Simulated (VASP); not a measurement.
LaAs:

```xyz
2
Lattice="0.0000 3.0755 3.0755 3.0755 0.0000 3.0755 3.0755 3.0755 0.0000" Properties=species:S:1:pos:R:3 pbc="T T T"
La    3.0755    3.0755    3.0755
As    0.0000    0.0000    0.0000
```

* Program: VASP 6.6.1
* Task: single point
* Functional: PBE
* Potentials or basis: VASP PAW PBE potentials, release 64 (La, As)
* Cutoff: 520 eV
* k mesh: 8 × 8 × 8
* Occupations: fermi-dirac, width 0.05 eV
* Spin: no spin polarisation

On this cell: pressure 1.4 GPa; largest force zero by symmetry; band gap on the k mesh none (metal or under the smearing width).

The same run follows on a disturbed copy (atoms moved at random, drawn with an rms of 0.05 Å):

```xyz
2
Lattice="0.0000 3.0755 3.0755 3.0755 0.0000 3.0755 3.0755 3.0755 0.0000" Properties=species:S:1:pos:R:3 pbc="T T T"
La    3.0823    3.0753    3.0294
As    0.0085    0.0486    0.0106
```

What does the disturbed cell give?

The energy (extrapolated to zero smearing) moves by +3.7 meV/atom; pressure 1.5 GPa; largest force 0.211 eV/Å; band gap on the k mesh none (metal or under the smearing width).

Forces on the atoms (eV/Å):
```
La   0.005  0.138  0.161
As  -0.005 -0.138 -0.161
```

Stress tensor (GPa, compression positive):
```
 1.33  0.00  0.00
 0.00  1.52 -0.08
 0.00 -0.08  1.59
```

Of two timed runs behind this (PBE single point; inputs of 2 atoms), the shorter needed 18 s of wall time and the longer 2.3 min, on one MPI rank of Intel Xeon Platinum 8488C (Sapphire Rapids). Launch command: `mpirun -np 1 vasp_std > vasp.out`. The hosts were shared, so the times are rough.
